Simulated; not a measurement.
**GeAs: frozen-core PAW against all-electron methods**

```
CELL_PARAMETERS angstrom
-1.85750 1.85750 2.91600
1.85750 -1.85750 2.91600
1.85750 1.85750 -2.91600
ATOMIC_POSITIONS crystal
Ge 0.00000 0.00000 0.00000
As 0.41400 0.41400 0.00000
```

Atom numbers follow the list: Ge1, As2.

The cell comes from COD entry 1528444, which wasn't checked; take it as a given geometry.

Methods: DFT, LDA, PAW with the program's default frozen-core files, scalar-relativistic; DFT, LDA, all-electron LAPW, scalar-relativistic.

For PAW: a Γ-centred 14×14×14 k mesh, Fermi–Dirac smearing of 0.05 eV, cutoff 420 eV, no spin polarisation; the PAW files were made with PBE, and the program remakes their frozen cores for this functional. LAPW targets a basis error of 0.5 meV/atom. The runs share mesh, smearing and spin set-up. Plane-wave (PAW) pressures include the program's estimate of the Pulay term.

Stress and pressure are positive in compression.

Levels count from the Fermi level.

PAW results:

| quantity | PAW |
| --- | --- |
| pressure (GPa) | -1.81 |
| stress xx (GPa) | -4.22 |
| stress zz (GPa) | 3.02 |
| force on Ge1, z (eV/Å) | -0.575 |
| force on As2, z (eV/Å) | 0.575 |
| highest filled level at N (eV) | -0.220 |
| lowest empty level at N (eV) | 0.620 |
| highest filled level at P (eV) | -0.485 |
| lowest empty level at P (eV) | 2.957 |
| highest filled level at Γ (eV) | -0.867 |
| lowest empty level at Γ (eV) | 4.032 |

Problem. What does all-electron LAPW give for the same quantities?

Solution. 
```
                      quantity    LAPW
                pressure (GPa)   -1.78
               stress xx (GPa)   -4.20
               stress zz (GPa)    3.05
        force on Ge1, z (eV/Å)  -0.576
        force on As2, z (eV/Å)   0.576
highest filled level at N (eV)  -0.219
  lowest empty level at N (eV)   0.621
highest filled level at P (eV)  -0.485
  lowest empty level at P (eV)   2.958
highest filled level at Γ (eV)  -0.867
  lowest empty level at Γ (eV)   4.032
```

Run times: of two timed runs behind this (inputs of 2 atoms), the shorter took 28 s of wall time and the longer 72 s, on one thread of Intel Xeon 6975P-C (Granite Rapids). Launch command: `dft run input.yaml --threads 1 --pin off --max-ram 3072MiB --backend cpu --events-out ev --progress --plain --runs-dir out`. The hosts were shared, so the times are rough. The program was a development build.
